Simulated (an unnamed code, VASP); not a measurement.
**Cross-check of GaSb between VASP and the unnamed code**

Wanted: the spread between two codes on one cell, functional and k mesh. The structure shown is the end of the unnamed-code relaxation below.

Program: the unnamed code. Level of theory: plane waves, with VASP 6.6.1 beside it; r2SCAN. Results are calculated unless marked as measured.

**1. Starting point**

It takes space group I-4m2 (No. 119, tetragonal). Conventional cell: a = 4.424 Å, b = 4.424 Å, c = 6.028 Å, α = 90.00°, β = 90.00°, γ = 90.00°. Nearest to Ga lie 4 Sb at 2.68 Å. Nearest to Sb lie 4 Ga at 2.68 Å. Farther neighbours are not listed.

**2. The unnamed code: relaxation, r2SCAN**

The unnamed code runs on its PAW soft_1 files.

This run makes the geometry at which the two programs are then compared.

input.yaml reads:

```yaml
crystal:
  lattice:
    - [0.0, 3.1283302328, 3.0406720011]
    - [3.1283302328, 0.0, 3.0406720011]
    - [3.1283302328, 3.1283302328, 0.0]
  atoms:
    - { symbol: Ga, position: [8.9213e-06, 8.9213e-06, 1.27771e-05] }
    - { symbol: Sb, position: [0.7499910787, 0.7499910787, 0.7499872229] }
  conventional_axes: [[-1, 1, 1], [1, -1, 1], [1, 1, -1]]
kpoints:
  mp_grid: { grid: [12, 12, 12], shift: [0.5, 0.5, 0.5] }
hamiltonian:
  xc: r2scan
  pseudopotentials: { kind: paw, paw: { folder: soft_1 } }
scf:
  occupations: { method: gaussian, width: 0.02 }
output:
  forces: true
  stress: true
  eigenvalues: true
relax:
  adjacent_minimum: "off"
  f_tol: 0.001
  max_steps: 60
  cell: { stress_tol: 0.01, fix: [a, b, angles] }
```

The run is started by

```console
$ dft run input.yaml --threads 4 --pin off --max-ram 10240MiB --backend cpu --events-out ev --progress --plain --runs-dir out
```

Numbers of over 12 decimals in the logs are rounded to 6 here.

What it wrote:

```text
Engine: dft, x86_64-unknown-linux-gnu
Pseudopotentials: kind: paw
Pseudopotential: Ga, paw, valence charge 13, recommended cutoff 500 eV (meta_gga), soft_1/Ga.paw
Pseudopotential: Sb, paw, valence charge 15, recommended cutoff 500 eV (meta_gga), soft_1/Sb.paw
Functional definition: r2SCAN
  parameter k0 = 0.174
  parameter k1 = 0.065
  parameter a1 = 4.9479
  exchange = r2scan_x(k0 = k0, k1 = k1, a1 = a1)
  correlation = r2scan_c
Crystal: 2 atoms, lattice volume = 59.515 Å³
Basis set: ecut = 500 eV, 1463 PW (Γ), exchange–correlation on 128×128×144 points (64 copies of the dense FFT grid, shifted against one another)
Bands: 18, of which v1, the nominal top of the filled ones, is band 14 counted from 1 (13 counted from 0)
Symmetry: 2 space group operations
Space group: Cm (ITA 8), of the structure as read, at distance tolerance 3.9e-5 Å
k-points: 468 of 1728 (time reversal used)
Non-local potential: Ga, projectors of the file, l = 0: 2, l = 1: 2, l = 2: 3, l = 3: 1
Non-local potential: Sb, projectors of the file, l = 0: 2, l = 1: 2, l = 2: 2, l = 3: 1
PAW form: soft (Blöchl's): semilocal exchange-correlation on the pseudo side does not see the compensation charge
PAW frozen core: Ga, regenerated for the run's functional (the file was generated under x = pbe(κ = 0.804, μ = 0.219515), c = pbe(β = 0.066725))
PAW frozen core: Sb, regenerated for the run's functional (the file was generated under x = pbe(κ = 0.804, μ = 0.219515), c = pbe(β = 0.066725))
PAW one-centre angular grid: Ga, 590 points (default); XC on 160 Gauss nodes
PAW one-centre angular grid: Sb, 590 points (default); XC on 160 Gauss nodes
Initial density: superposition of atomic densities (chi_scale 0.1, normalization cell, long waves kept (reshape's long-wave potential 0.00 eV rms))
Initial wavefunctions: pseudopotential atomic-orbital guess
Functional: x = r2scan, c = r2scan; τ floored in thin density (d = 2e-4 eV/Å³)
iter 1 solved again at ethr=1.64e-3 eV; its pass at ethr=3.10e-3 eV (dr2=4.60e-1 eV) is discarded
SCF iter   1: F=—  HF=-10289.888800 eV  |F-HF|=—  |Δ(HF+E_count)|=         —  Δρ=3.54e-2  dr2=4.60e-1  dr2_τ=3.96e-3  ethr=1.64e-3  ⟨swp⟩=1.0  Hψ=58053  notcnv=0
preconditioner: auto → none  [insulator: Δε(μ)=0.442 eV  Ē_g=15.414 eV  σ=0.020 eV  W_gap=1.00  n_scr=14 (ndim 8)  ℏωp=20.4 eV  f_vac=0.012  D(μ)=0.00/eV (n_scr^D=0)  ε∞_Penn≈2.8]
SCF iter   2: F=—  HF=-10289.913020 eV  |F-HF|=—  |Δ(HF+E_count)|=   2.42e-2  Δρ=1.64e-2  dr2=8.39e-2  dr2_τ=8.42e-4  ethr=1.64e-3  ⟨swp⟩=3.1  Hψ=14632  notcnv=0
SCF iter   3: F=—  HF=-10289.937821 eV  |F-HF|=—  |Δ(HF+E_count)|=   2.48e-2  Δρ=7.28e-3  dr2=2.49e-2  dr2_τ=1.53e-4  ethr=3.00e-4  ⟨swp⟩=2.9  Hψ=15574  notcnv=0
SCF iter   4: F=—  HF=-10289.926787 eV  |F-HF|=—  |Δ(HF+E_count)|=   1.10e-2  Δρ=6.56e-4  dr2=1.31e-4  dr2_τ=5.05e-6  ethr=8.88e-5  ⟨swp⟩=3.0  Hψ=17199  notcnv=0
SCF iter   5: F=—  HF=-10289.926857 eV  |F-HF|=—  |Δ(HF+E_count)|=   6.92e-5  Δρ=3.22e-4  dr2=2.24e-5  dr2_τ=4.75e-7  ethr=4.68e-7  ⟨swp⟩=2.0  Hψ=14992  notcnv=0
SCF iter   6: F=—  HF=-10289.926864 eV  |F-HF|=—  |Δ(HF+E_count)|=   7.66e-6  Δρ=3.69e-5  dr2=5.33e-7  dr2_τ=8.74e-9  ethr=7.99e-8  ⟨swp⟩=2.0  Hψ=14976  notcnv=0
SCF iter   7: F=-10289.926864 eV  HF=-10289.926864 eV  |F-HF|=1.73e-8  |Δ(HF+E_count)|=   1.62e-7  Δρ=9.93e-6  dr2=3.22e-8  dr2_τ=7.29e-10  ethr=3.57e-10  ⟨swp⟩=7.0  Hψ=45005  notcnv=0
SCF 1 converged in 7 iterations: F = -10289.926864 eV  dr2 = 3.22e-8
  greatest PAW one-centre occupation: 0.994 electrons in one spin orbital (limit 2), on the Sb atom at site 1 (counted from 0), in its partial waves of l = 2
relax step   1: F+E_penalty+E_count = -10289.92686440 eV  Δ(F+E_penalty+E_count) = +0.000e0 eV  max|allowed force component| = 2.170e-4 eV/Å  Δτ_max = 0.0000 Å  P = -1.539 GPa  Ω = 59.515 Å³  fix = [a, b, alpha, beta, gamma]  reactions: a -1.975, b -1.975 GPa; alpha +0.003, beta +0.003, gamma +0.002 GPa/rad  (7 SCF iters, dr2 threshold 1.00e-7 eV, accepted)
[...]
relax step   2: F+E_penalty+E_count = -10289.92803313 eV  Δ(F+E_penalty+E_count) = -1.169e-3 eV  max|allowed force component| = 2.697e-4 eV/Å  Δτ_max = 0.0000 Å  P = -1.053 GPa  Ω = 58.896 Å³  energy of the carried Pulay correction = +1.193e-4 eV  fix = [a, b, alpha, beta, gamma]  reactions: a -1.643, b -1.643 GPa; alpha +0.004, beta +0.004, gamma +0.002 GPa/rad  (5 SCF iters, dr2 threshold 2.00e-7 eV, accepted)
[...]
relax step   3: F+E_penalty+E_count = -10289.92805234 eV  Δ(F+E_penalty+E_count) = -1.922e-5 eV  max|allowed force component| = 8.234e-5 eV/Å  Δτ_max = 0.0000 Å  P = -1.132 GPa  Ω = 58.994 Å³  energy of the carried Pulay correction = +1.002e-4 eV  fix = [a, b, alpha, beta, gamma]  reactions: a -1.697, b -1.697 GPa; alpha +0.003, beta +0.003, gamma +0.002 GPa/rad  (4 SCF iters, dr2 threshold 3.97e-8 eV, accepted)
[...]
relax step   4: F+E_penalty+E_count = -10289.92795630 eV  Δ(F+E_penalty+E_count) = +9.604e-5 eV  max|allowed force component| = 8.316e-5 eV/Å  Δτ_max = 0.0000 Å  P = -1.134 GPa  Ω = 58.994 Å³  fix = [a, b, alpha, beta, gamma]  reactions: a -1.698, b -1.698 GPa; alpha +0.003, beta +0.003, gamma +0.002 GPa/rad  stress off target by 4.30e-3 GPa on what of the cell is left free  SCF on the basis re-selected at this cell (its energy is not comparable with the rows above)  (6 SCF iters)
basis re-selected at this cell: Δ(F+E_penalty+E_count) = +9.604e-5 eV, ΔP = -0.002 GPa vs the last step (what re-selecting the basis moved, of the pressure what is left beyond the Pulay correction that the steps carried, after the strain that the cell walked since its last selection, with what the two solves' SCF thresholds leave and, on support functions, any second-order correction that the steps lacked; it is no m [...]
SCF converged after 6 iterations
Free energy (F): -10289.927956 eV
Harris-Foulkes:  -10289.927956 eV  (|F-HF|=1.82e-12)
Internal energy: -10289.927956 eV  (E = F + TS)
E sigma→0 (E₀):  -10289.927956 eV
Fermi energy:    7.577350 eV
--- Per-component energies (eV) ---
  E_band       = -285.481832
  E_kinetic    = 272.768356
  E_local      = -3420.163169  (includes V_loc(G=0)·N_el)
  E_nonlocal   = 299.209185
  E_hartree    = 1748.913651
  E_xc         = -146.812119
  E_vxc        = -151.075917  (∫ρ·V_xc dr)
  E_paw        = -6574.099138  (= ΣΔE_a)
  E_vpaw       = -792.676111  (= ΣTr[D̂ρ^β])
  E_aug_tail   = 0.000078  (compensation charges beyond the density's cutoff)
  E_vtau       = 8.628432  (kinetic-family band-sum trace: ∫τ·v_τ [+ j·A + Jᵃ·Aᵃ] dr)
  E_ewald      = -2469.597791
  E_core_change = -0.147008  (= ΣΔE_core)
  E_smearing   = -0.000000  (= −TS)
  E_closure    = 0.000000  (closes the sum)
  Σ components = -10289.927956   (vs F -10289.927956, Δ=0.00e0)
--- Forces (eV/Å), atoms counted from 1 ---
  atom   1  Ga     0.00008315     0.00008315     0.00005738
  atom   2  Sb    -0.00008317    -0.00008317    -0.00005738
  max |Σ_I F_I| component: 1.12e-8 eV/Å
--- Stress (GPa, compression-positive) ---
       -1.698210      -0.001998      -0.003044
       -0.001998      -1.698210      -0.003044
       -0.003044      -0.003044      -0.004302
  P = ⅓ Tr σ = -1.1336 GPa (-11.336 kbar)
--- Band table (eV; the first three rows and the last of 468) ---
  k-point 0: bands = [... 10 lower, -4.4500, 6.6783, 7.1378, 7.2868, 7.9329, 10.2131, 10.3398, 10.3594]
  k-point 1: bands = [... 10 lower, -4.3550, 5.6328, 6.9819, 7.0682, 8.4940, 10.4332, 10.5453, 10.7300]
  k-point 2: bands = [... 10 lower, -4.1204, 4.2882, 6.6166, 6.8013, 8.5792, 10.7553, 11.0048, 11.7005]
  k-point 467: bands = [... 10 lower, -2.7742, 0.8517, 5.3884, 6.0770, 8.4603, 11.1340, 11.5661, 14.4742]
--- Relaxed structure (3 steps of the walk, 3 accepted, 1 SCFs on fresh bases) ---
  F+E_penalty+E_count = -10289.92795630 eV   max|allowed force component| = 8.316e-5 eV/Å   (the final SCF, on the basis selected at the relaxed cell)
  cell:  # Å, volume = 58.9943 Å³
    - [0, 3.1283302328, 3.014079]
    - [3.1283302328, 0, 3.014079]
    - [3.1283302328, 3.1283302328, 0]
  atoms:
    - { symbol: Ga, position: [7.043980795329298e-6, 7.043980795329298e-6, 1.5825966864804025e-5] }
    - { symbol: Sb, position: [0.749993, 0.749993, 0.749984] }
```

The job ended after 35 s (4 threads of AMD EPYC 9B45 (Zen 5), shared host; peak memory 1.1 GiB).

Reading the cycles: dr2 is the Hartree energy of the density residual (eV), the measure of convergence; HF is the Harris–Foulkes estimate of the energy, which meets the free energy F at convergence.

[end of part 1 of 3]

[Lines on the potential files, build, host, timing and source positions are cut from VASP's logs without a mark.]

[Logs are printed without paths, hosts, clocks, repeated set-up lines and the standing remarks that a program may print on its own settings, such as how far it seeks lower states.]

[Hosts, paths, dates, database ids (printed as entryN), source tags and the programs' standing remarks are cut or masked in the printed files.]

[VASP runs that did not converge can be left out without a line of their own.]
